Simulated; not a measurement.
SrOsO3, space group Pm-3m: an equation of state with a fit, run with the Python package of the program (0.2.0).

The script, `eos_sroso3.py`:
```python
'''Energy against volume for SrOsO3, with a fit.'''

import dft
import numpy as np

VECTORS = np.array([
    [3.99236, 0.0, 0.0],
    [0.0, 3.99236, 0.0],
    [0.0, 0.0, 3.99236],
])
SITES = [
    ('Sr', (0.0, 0.0, 0.0)),
    ('Os', (0.5, 0.5, 0.5)),
    ('O', (0.5, 0.5, 0.0)),
    ('O', (0.5, 0.0, 0.5)),
    ('O', (0.0, 0.5, 0.5)),
]


def make_crystal(cell):
    crystal = dft.Crystal(lattice=dft.Lattice.of(cell))
    for symbol, position in SITES:
        crystal = crystal.atom(symbol, position)
    return crystal


def main() -> None:
    # uniform scaling of the cell
    volumes, energies = [], []
    for scale in np.linspace(0.9, 1.1, 9):
        cell = VECTORS * scale ** (1 / 3)
        model = make_crystal(cell).calculation()
        model = model.occupations(dft.OccupationsMethod.COLD, width=0.15)
        model = model.functional('pbe')
        model = model.basis(500)
        model = model.kpoints(6, 6, 6)
        report = model.run(threads=1).report
        volumes.append(abs(np.linalg.det(cell)) / len(SITES))
        energies.append(report['free_energy_ev'] / len(SITES))
        print(f'V = {volumes[-1]:8.4f} A^3/atom  F = {energies[-1]:.5f} eV/atom')

    # third-order Birch-Murnaghan: a cubic in V^(-2/3)
    x = np.array(volumes) ** (-2 / 3)
    poly = np.polynomial.Polynomial.fit(x, energies, 3).convert()
    roots = poly.deriv().roots()
    x0 = min((r.real for r in roots if abs(r.imag) < 1e-9 and poly.deriv(2)(r.real) > 0), key=lambda r: abs(r - x.mean()))
    v0 = x0 ** -1.5
    b0 = 4 / 9 * poly.deriv(2)(x0) * v0 ** (-7 / 3) * 160.21766
    b1 = 4 + 2 / 3 * x0 * poly.deriv(3)(x0) / poly.deriv(2)(x0)
    print(f'V0 = {v0:.4f} A^3/atom, B0 = {b0:.1f} GPa, dB/dP = {b1:.2f}')


if __name__ == '__main__':
    main()
```

Its results, one of them left out:

| V (Å³/atom) | F less the lowest row shown (meV/atom) |
| --- | --- |
| 11.454 | 68.52 |
| 11.772 | 32.67 |
| 12.090 | 10.47 |
| 12.409 | 0.10 |
| 12.727 | 0.00 |
| 13.045 | 8.80 |
| 13.363 | 25.32 |
| 13.681 | 48.51 |
| 13.999 | ? |

What is the missing energy at 13.999 Å³ an atom?

A third-order Birch-Murnaghan fit, E = E0 + (9 V0 B0 / 16) [(t - 1)³ B' + (t - 1)² (6 - 4t)] with t = (V0/V)^(2/3), through the 8 rows shown gives V0 = 12.569 Å³, B0 = 189.6 GPa, B' = 4.62 and E0 = -1.14 meV. At V = 13.999 Å³, t = 0.93068, and the fit extrapolates to 77.53 meV. The run gave 77.42 meV, a miss of 0.11 meV.

Reading the output:
- The run is spin-unpolarised.
- The mesh is modest for a metal, so energies can be off by several to tens of meV an atom and pressures by half a GPa or more; differences at equal mesh fare better.
- Spin-orbit coupling, which matters for elements this heavy, is left out.
- This cell is a computed structure, which may not be the phase found in nature.
- Cost: about 8 core-seconds.
